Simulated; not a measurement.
**Rb4Sn2Au7: a short molecular-dynamics run**

Aim: set Rb4Sn2Au7 (a database structure, 13 atoms, not relaxed) in motion for 20 steps of 1 fs under a Nosé-Hoover thermostat at 300 K, and see how temperature, energy and positions respond.

All numbers below are computed with an electronic-structure code (DFT PBE, plane waves, PAW, scalar-relativistic, no spin polarisation).

**1. The starting structure**

The cell holds 13 atoms (Au7Rb4Sn2): a = 6.799 Å, b = 6.799 Å, c = 10.459 Å, α = 71.03°, β = 108.97°, γ = 120.00°.

Coordinates:

```xyz
13
Lattice="6.7993 0.0000 0.0000 -3.3996 5.8883 0.0000 -3.3996 1.9628 9.6942" Properties=species:S:1:pos:R:3 pbc="T T T"
Sn    0.0000    3.9255    3.4133
Sn    0.0000    3.9255    6.2809
Rb    3.3996    1.9628    4.2325
Rb   -3.3996    5.8883    5.4617
Au    0.0000    0.0000    0.0000
Au    2.0102    2.7650    7.4529
Au    0.0000    6.2467    7.4529
Au   -2.0102    2.7650    7.4529
Au   -2.0102    5.0861    2.2413
Au    2.0102    5.0861    2.2413
Au    0.0000    1.6044    2.2413
Rb    3.3996    1.9628    0.5274
Rb   -3.3996    5.8883    9.1668
```

**2. Molecular dynamics**

The input, input.yaml:

```yaml
crystal:
  lattice:
    - [6.79925045, 0.0, 0.0]
    - [-3.39962522, 5.88832361, -1.0e-07]
    - [-3.39962522, 1.9627747, 9.69417397]
  atoms:
    - { symbol: Sn, position: [0.4507, 0.5493, 0.3521] }
    - { symbol: Sn, position: [0.5493, 0.4507, 0.6479] }
    - { symbol: Rb, position: [0.8122, 0.1878, 0.4366] }
    - { symbol: Rb, position: [0.1878, 0.8122, 0.5634] }
    - { symbol: Au, position: [0.0, 0.0, 0.0] }
    - { symbol: Au, position: [0.7867, 0.2133, 0.7688] }
    - { symbol: Au, position: [0.7867, 0.8046, 0.7688] }
    - { symbol: Au, position: [0.1954, 0.2133, 0.7688] }
    - { symbol: Au, position: [0.2133, 0.7867, 0.2312] }
    - { symbol: Au, position: [0.8046, 0.7867, 0.2312] }
    - { symbol: Au, position: [0.2133, 0.1954, 0.2312] }
    - { symbol: Rb, position: [0.6848, 0.3152, 0.0544] }
    - { symbol: Rb, position: [0.3152, 0.6848, 0.9456] }
kpoints:
  mp_grid: { grid: [3, 3, 2] }
magnetization:
  spin_polarized: false
scf:
  occupations: { method: cold, width: 0.15 }
hamiltonian:
  pseudopotentials: { kind: paw }
  xc: pbe
basis:
  ecutwfc: 420
md:
  timestep: 1.0
  n_steps: 20
  ensemble: nvt_nose_hoover
  temperature: 300.0
  initial_velocities: maxwell_boltzmann
  seed: 845242
```

Command:

```bash
$ dft run input.yaml --threads 2 --pin off --max-ram 2560MiB --backend cpu --events-out ev --progress --plain --runs-dir out
```

What does the calculation give? Wanted: temperature, first and last step; temperature, second half; potential energy, second half; largest change of the conserved energy; mean square displacement, second half.

**Answer**, as computed:

```
                              quantity                            value
                                length                 20 steps of 1 fs
      temperature, first and last step                    300 and 273 K
              temperature, second half    mean 284 K, from 273 to 293 K
         potential energy, second half       +2 meV/atom from the start
largest change of the conserved energy                    0.00 meV/atom
 mean square displacement, second half  Rb 0.002, Sn 0.001, Au 0.001 Å²
```

**Reading.** Against a set 300 K the second half averages 284 K with a spread of 6 K (in equilibrium 13 atoms would scatter by about 71 K, over a far longer run). The conserved energy strays from its start by at most 0.00 meV/atom, under 0.1 % of the mean kinetic energy, which is good for a step of 1 fs. No atom gets farther than 0.09 Å from its start, with the drift of the whole removed, against a typical distance of 2.6 Å between sites at the start. A run of 20 fs with 13 atoms shows the motion but fixes no equilibrium value.

The run behind this (13 atoms in its input) took 5.8 min of wall time on 2 threads of Arm Neoverse V1. The host was shared, so the time is rough. The program was a development build.
